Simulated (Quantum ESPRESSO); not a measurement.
Crystal: MnAu.

```xyz
2
Lattice="3.2078 0.0000 0.0000 0.0000 3.2078 0.0000 0.0000 0.0000 3.2078" Properties=species:S:1:pos:R:3 pbc="T T T"
Au    0.0000    0.0000    0.0000
Mn    1.6039    1.6039    1.6039
```

The cell comes from a database or a generator and needn't be the stable form of this composition.

Base run:

```yaml
Program: Quantum ESPRESSO 7.5
Functional: PBEsol
Potentials_or_basis: GBRV 1.5 PBEsol
Cutoff: 612 eV
Density_cutoff: 4898 eV
k_mesh: 8 × 8 × 8
Occupations: fermi-dirac, width 0.05 eV
Spin: collinear spin, ferromagnetic start
Starting_moments: "[0.0, 4.0] μB"
Hubbard_terms: Au d U = 4 eV, Mn d U = 4 eV
```

Its results: band gap on the k mesh none (metal or under the smearing width); pressure 7.3 GPa; net moment 4.70 μB per cell; site moments Au +0.06; Mn +4.47 μB.

Task: The run is repeated on the same cell with these changes: hubbard terms from Au d U = 4 eV, Mn d U = 4 eV to none. What comes out?

Result: Band gap on the k mesh none (metal or under the smearing width); pressure -6.1 GPa; net moment 4.09 μB per cell; site moments Au +0.08; Mn +3.91 μB.

Caveats: the U is typed as a test and isn't derived for this compound (some runs).

Not every run made on this cell is shown here.

Wall times with 2 atoms in the input: PBEsol single point, 14 s; PBEsol+U single point, 14 s. They ran on 2 MPI ranks of AMD EPYC 9R45 (Zen 5). Each time covers all that its run computed. The hosts were shared with other jobs, which can slow a run.
